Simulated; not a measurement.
Runs of the program on TlI. Symmetry: Pm-3m, No. 221, cubic system. Conventional cell: a = 4.198 Å, b = 4.198 Å, c = 4.198 Å, α = 90.00°, β = 90.00°, γ = 90.00°. Tl (site symmetry m-3m) has 8 I at 3.64 Å as nearest neighbours. Around I (site symmetry m-3m) lie 8 Tl at 3.64 Å.

```csv
task,potentials or basis,spin,cell,k mesh,cutoff (eV),basis error allowed,gap on the mesh (eV),pressure (GPa)
relaxation of cell and atoms,"all-electron LAPW, scalar-relativistic",off,relaxed to 5 GPa,6 × 6 × 6,-,0.001 eV/atom,0.55,5.0
band structure,"all-electron LAPW, non-relativistic",off,as given,6 × 6 × 6,126,0.001 eV/atom,-,0.0
band structure,"all-electron LAPW, scalar-relativistic",off,as given,4 × 4 × 4,128,0.001 eV/atom,(b),(a)
relaxation of cell and atoms,"all-electron LAPW, scalar-relativistic",off,relaxed to 10 GPa,6 × 6 × 6,-,0.001 eV/atom,-,10.0
band structure,"all-electron LAPW, relativistic spinors","SOC, no magnetisation",as given,4 × 4 × 4,128,0.001 eV/atom,0.66,-0.9
relaxation of cell and atoms,"all-electron LAPW, scalar-relativistic",off,relaxed to 30 GPa,6 × 6 × 6,-,0.001 eV/atom,-,30.0
relaxation of cell and atoms,"all-electron LAPW, scalar-relativistic",off,relaxed to 20 GPa,6 × 6 × 6,-,0.001 eV/atom,-,20.0
band structure,"all-electron LAPW, scalar-relativistic",off,as given,6 × 6 × 6,128,0.001 eV/atom,1.52,-0.9
band structure,"all-electron LAPW, inner shells corrected to Dirac's equation",off,as given,6 × 6 × 6,128,0.001 eV/atom,1.52,-0.9
relaxation of cell and atoms,"all-electron LAPW, scalar-relativistic",off,relaxed,6 × 6 × 6,-,0.001 eV/atom,1.35,0.0
band structure,all-electron PAW datasets made for the crystal,off,as given,6 × 6 × 6,240,-,1.52,-0.9
```

Alike in all rows: level PBEsol; smearing fermi-dirac 0.05 eV.

Estimate the missing entries.

(a) -0.7; (b) 1.59.

Caveats: spin-orbit coupling is left out, which as a rule narrows the gap of such compounds by several tenths of an eV (some runs); relativity is left out, which matters for the heavier elements (some runs); spin-orbit coupling is left out, which moves the levels of the heavy elements (some runs).

A k mesh can miss the band edges, and rows without SOC leave out spin-orbit coupling on I, Tl.

The runs don't all hold the same shells in valence.

Wall times with 2 atoms in the input: PBEsol band structure (5 runs), 6.2 to 12 s each; PBEsol cell relaxation (5 runs), 18 to 33 s each; PBEsol band structure with spin-orbit coupling, 43 s. They ran on one thread of various Arm Neoverse and Intel Xeon processors. Launch command: `dft run input.yaml --threads 1 --pin off --max-ram 3072MiB --backend cpu --events-out ev --progress --plain --runs-dir out`. The times give a sense of scale, and aren't a controlled comparison. The hosts were shared, so the times are rough. The program was a development build.
